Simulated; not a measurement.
**FeAgO2 (R-3m): the held moment from field and pressure**

Geometry: a structure as deposited in COD; nothing is relaxed.

Functional, mesh and filling: LDA, 11×11×11 k mesh, Fermi–Dirac smearing of 0.05 eV. PAW means the program on its default frozen-core files. Site moments are integrated in spheres about the atoms.

The run was typed so:

```yaml
crystal:
  lattice:
    - [1.51955, 0.8773126015, 6.1966666667]
    - [-1.51955, 0.8773126015, 6.1966666667]
    - [0.0, -1.7546252031, 6.1966666667]
  atoms:
    - { symbol: Fe, position: [0.5, 0.5, 0.5], spin: 3.0 }
    - { symbol: Ag, position: [0.0, 0.0, 0.0] }
    - { symbol: O, position: [0.1112, 0.1112, 0.1112] }
    - { symbol: O, position: [0.8888, 0.8888, 0.8888] }
magnetization:
  spin_polarized: true
kpoints:
  mp_grid: { grid: [11, 11, 11] }
scf:
  occupations: { method: fermi_dirac, width: 0.05 }
  lower_state_search: "off"
hamiltonian:
  xc: lda
  pseudopotentials: { kind: paw }
output:
  forces: true
  stress: true
  eigenvalues: true
  populations: true
  dos: { projected: true, de: 0.1, e_range: [-8, 5] }
  write_density: true
  write_potential: true
  elf: true
  volumetric_format: npy
```

Command: `dft run input.yaml --threads 2 --pin off --max-ram 6144MiB --backend cpu --events-out ev --progress --plain --runs-dir out`

The free run ends with 3.61 μB per cell. Further runs hold the cell's moment M by two Fermi levels; B is half their difference over μB, positive where the field raises M. Some of them:

```
M (μB/cell)  B (T)  ΔF over the free run (meV/cell)  pressure (GPa)
       3.97    421                              4.1           -12.2
       4.51   1464                             31.7            -9.8
       5.42  28915                            724.8            -5.4
```

Task: Another run of the series gave B (T) = -345, ΔF over the free run (meV/cell) = 22.1, pressure (GPa) = -19.4. Which moment was held?
A. 1.19
B. 2.42
C. 3.25

Result: B. M (μB/cell) = 2.42.

Task: Another run of the series gave B (T) = -275, ΔF over the free run (meV/cell) = 3.1, pressure (GPa) = -15.5. Which moment was held?
A. 3.25
B. 1.19
C. 2.42

Result: A. M (μB/cell) = 3.25.

The whole series:

```
M (μB/cell)  B (T)  ΔF over the free run (meV/cell)  pressure (GPa)
       1.19   -514                             27.6           -24.8
       2.42   -345                             22.1           -19.4
       3.25   -275                              3.1           -15.5
       3.97    421                              4.1           -12.2
       4.51   1464                             31.7            -9.8
       5.42  28915                            724.8            -5.4
```

The PAW files were made with PBE; the program remakes their cores once for the run's functional and then keeps them frozen. The runs typed with the search for lower states off end where their start leads. These are results for the start and cell typed. The real compound can order otherwise, in a larger cell, or not at all, since semilocal functionals without spin fluctuations often overstate magnetism; near a collapse of the moment, mesh and smearing move it by tens of per cent.

Time and hardware: 7 timed runs behind this (inputs of 4 atoms) took 23 to 49 s of wall time each (median 31 s), on 2 threads of Arm Neoverse N1. The hosts were shared, and the program was a development build.
